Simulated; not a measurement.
Crystal: GaAs.

```
CELL_PARAMETERS angstrom
3.99359 0.00000 0.00000
-1.99680 3.45855 0.00000
0.00000 0.00000 6.58611
ATOMIC_POSITIONS crystal
As 0.66667 0.33333 0.87402
As 0.33333 0.66667 0.37402
Ga 0.66667 0.33333 0.49998
Ga 0.33333 0.66667 0.99998
```

Measurements of this composition are mostly on another form, of space group No. 216.

```yaml
Program: an electronic-structure code
Task: relaxation of cell and atoms
Functional: revPBE
Potentials_or_basis: built-in PAW
Cutoff: "420 eV (not typed: the program's choice for these potentials)"
k_mesh: 8 × 8 × 4
Occupations: fermi-dirac, width 0.05 eV
Spin: no spin polarisation
```

At the start: volume 22.74 Å³/atom.

Where does the relaxation end?

It ends after 5 steps and the volume is 24.23 Å³/atom (+6.6 %); space group P6_3mc (No. 186, to 0.05 Å).

The path:
```tsv
step	energy change (eV)	largest force (eV/Å)	volume (Å³)
1	0.0000	0.0160	90.97
2	-0.0689	0.0078	95.76
3	-0.0712	0.0010	96.78
4	-0.0712	0.0001	96.93
5	-0.0725	0.0001	96.93
```

Final structure:
```
As Ga
1.0
     4.08070    0.00000    0.00000
    -2.04035    3.53399    0.00000
     0.00000    0.00000    6.72144
As Ga
2 2
Direct
  0.66667 0.33333 0.87411
  0.33333 0.66667 0.37411
  0.66667 0.33333 0.49989
  0.33333 0.66667 0.99989
```

Caveat: the plane-wave basis is chosen anew once the cell has moved, so the energies of steps on either side of that aren't comparable; the PAW data sets come from PBE, with cores solved anew for the run's functional, which leaves a small shift of forces and pressure.

Run time: the revPBE cell relaxation behind this (4 atoms in its input) took 8.4 s of wall time on 2 threads of Intel Xeon Platinum 8581C (Emerald Rapids), with a peak memory of 0.46 GiB. The command was `dft run input.yaml --threads 2 --pin off --max-ram 5120MiB --backend cpu --events-out ev --progress --plain --runs-dir out`. The host was shared, and the program was a development build.
